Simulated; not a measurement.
Energy, volume and coordination in ZrSe3

Theory: DFT PBE, scalar-relativistic, plane waves, PAW. Settings: cutoff 420 eV, Γ-centred meshes spaced at most about 0.3 Å⁻¹, and about 0.25 Å⁻¹ or finer for metals (2π included), Gaussian smearing. No spin polarisation.

Temperature and zero-point effects are left out. Rows are sorted by volume; energies count from the lowest form computed. Coordination counts Se atoms around Zr (those within 1.25 times the shortest such distance or 1.15 times the sum of covalent radii; a plus sign parts nearer from farther groups). The table shows 7 of 9 forms computed.

```csv
row,form,source,atoms,coordination,V (Å³/atom),gap on mesh (eV),ΔE (meV/atom)
1,I4/mmm,invented,4,Zr 12,20.1,0,737
2,"BiF3 (D0_3) type, Fm-3m",invented,4,Zr 8+6,20.1,0,760
3,Im-3m,invented,4,Zr 6,22.3,0,?
4,P2_1/m,COD,8,Zr 8,26.5,0.45,0
5,P-6m2,invented,4,Zr 6,32.3,0,400
6,Cmmm,invented,4,Zr 6,33.7,0,485
7,"ReO3 type, Pm-3m",invented,4,Zr 6,35.9,0,547
```

The cell of row 3:

```
Zr Se
1.0
    -2.81440    2.81440    2.81440
     2.81440   -2.81440    2.81440
     2.81440    2.81440   -2.81440
Zr Se
1 3
Direct
  0.00000 0.00000 0.00000
  0.00000 0.50000 0.50000
  0.50000 0.00000 0.50000
  0.50000 0.50000 0.00000
```

Question: How far above the lowest form does the open row lie?

Answer: 0.74 eV/atom, which puts it level, within the accuracy, with row 1 and below row 2. Counting Se atoms around Zr, row 3 has Zr 6 and the lowest form (row 4) has Zr 8. The lowest form (row 4) holds Se–Se pairs (shortest 2.37 Å); in row 3 the shortest Se–Se distance is 2.81 Å, near bonding range too.

The lowest form is a structure that the Crystallography Open Database (COD) lists.

For metals, differences of a few meV/atom aren't resolved. Weakly bound directions are ill-defined at this level, which has no dispersion term (P2_1/m), and this can change margins and order among such cells. Kohn–Sham gaps at this level usually fall short of measured ones. Cells relaxed within their symmetry can be saddle points. Some structure types and database cells were kept out of the candidates from the start, so a known form may be missing.
